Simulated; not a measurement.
**GaAs: course of a relaxation**

These are results of DFT PBE, scalar-relativistic, plane waves, PAW, not measurements. Run with 420 eV cutoff, 12×12×6 k-mesh, Gaussian smearing of 0.02 eV, no spin polarisation.

What was changed: biaxial strain in the a-b plane, c and atoms relaxed: +3.0 %.

Command:

```bash
dft run input.yaml --threads 1 --pin off --max-ram 2560MiB --backend cpu --events-out ev --progress --plain --runs-dir out
```

Input:

```yaml
crystal:
  lattice:
    - [4.1706778298, 0.0, 0.0]
    - [-2.0853389149, 3.6119129516, 0.0]
    - [0.0, 0.0, 6.5528646072]
  atoms:
    - { symbol: Ga, position: [0.3333333333, 0.6666666667, 0.9987708668] }
    - { symbol: Ga, position: [0.6666666667, 0.3333333333, 0.4987708668] }
    - { symbol: As, position: [0.3333333333, 0.6666666667, 0.3752291332] }
    - { symbol: As, position: [0.6666666667, 0.3333333333, 0.8752291332] }
basis:
  ecutwfc: 420
kpoints:
  mp_grid: { grid: [12, 12, 6] }
hamiltonian:
  xc: pbe
scf:
  occupations: { method: gaussian, width: 0.02 }
output:
  forces: true
  stress: true
  eigenvalues: true
relax:
  adjacent_minimum: "off"
  f_tol: 0.008
  max_steps: 40
  cell: { stress_tol: 0.015, fix: [a, b, gamma] }
```

F is the free energy. Steps run on the plane waves of an earlier cell, but the last one, and at times one on the way, on a freshly chosen basis, so a repeated geometry can differ a little in energy. The held parts of the cell keep their stress, so P needn't end at zero.

Steps:

```tsv
step	F − F(1) (eV)	largest force component (eV/Å)	V (Å³/atom)	P (GPa)
1	0.0000	0.199	24.678	-2.02
2	-0.0073	0.064	24.879	-2.50
3	-0.0078	0.022	24.886	-2.54
4	-0.0079	0.000	24.910	-2.58
5	-0.0080	0.000	24.910	-2.58
```

Relaxed structure:

```xyz
4
Lattice="4.1707 0.0000 0.0000 -2.0853 3.6119 0.0000 0.0000 0.0000 6.6144" Properties=species:S:1:pos:R:3 pbc="T T T"
Ga    0.0000    2.4079    6.5986
Ga    2.0853    1.2040    3.2914
As    0.0000    2.4079    2.4896
As    2.0853    1.2040    5.7968
```

The structure is hexagonal, space group P6_3mc (No. 186). The conventional cell has a = 4.171 Å, b = 4.171 Å, c = 6.614 Å, α = 90.00°, β = 90.00°, γ = 120.00°. Ga (site symmetry 3m) is surrounded by 4 As at 2.51 to 2.54 Å. Around As (site symmetry 3m) lie 4 Ga at 2.51 to 2.54 Å.

The run converged. It took 120 s on 1 thread of Intel(R) Xeon(R) Platinum 8488C (Sapphire Rapids) (shared host), peak memory 0.55 GiB.